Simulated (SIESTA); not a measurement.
Runs of SIESTA 5.4.2 on TiRh. It takes space group P4/mmm (No. 123, tetragonal). The conventional cell has a = 2.988 Å, b = 2.988 Å, c = 3.350 Å, α = 90.00°, β = 90.00°, γ = 90.00°. Around Rh (site symmetry 4/mmm) lie 8 Ti at 2.70 Å and 4 Rh at 2.99 Å. Around Ti (site symmetry 4/mmm) lie 8 Rh at 2.70 Å and 4 Ti at 2.99 Å. 

```tsv
task	level	potentials or basis	cell	gap on the mesh (eV)	pressure (GPa)
band structure	PBEsol	PseudoDojo 0.4 standard (PBEsol files), DZ (energy shift 0.003 Ry; two zetas on semicore shells)	as given	none	(a)
band structure	PBEsol	PseudoDojo 0.4 standard (PBEsol files), SZ (energy shift 0.003 Ry)	as given	none	-5.3
band structure	PBEsol	PseudoDojo 0.4 standard (PBEsol files), SZP (energy shift 0.003 Ry)	as given	none	-2.4
single point	PBE	PseudoDojo 0.4 standard (PBE files), DZP (energy shift 0.003 Ry; two zetas on semicore shells)	atoms moved at random, drawn with an rms of 0.05 Å	none	1.4
single point	PBE	PseudoDojo 0.4 standard (PBE files), DZP (energy shift 0.003 Ry; two zetas on semicore shells)	as given	none	1.4
```

Alike in all rows: no spin polarisation; k mesh 9 × 9 × 8; smearing fermi-dirac 0.05 eV; grid cutoff 800 Ry; energy shift 0.003 Ry.

**Question.** Fill in the values left out.

**Answer.** (a) -7.7.

Caveats: the basis of atomic orbitals isn't converged, which shifts pressures, moduli and gaps; the basis has no polarisation orbitals (some runs).

A k mesh can miss the band edges, and the runs leave out spin-orbit coupling on Rh.

A gap of «none» marks a metal or a gap under the smearing width.

Wall-clock times with 2 atoms in the input: PBEsol band structure (3 runs), 24 to 67 s each; PBE single point (2 runs), 87 to 99 s each. They ran on one thread of Arm Neoverse V1. Launch command: `siesta TiRh.fdf > TiRh.out 2>&1`. The times give a sense of scale, and aren't a controlled comparison. The hosts were shared with other jobs, which can slow a run.
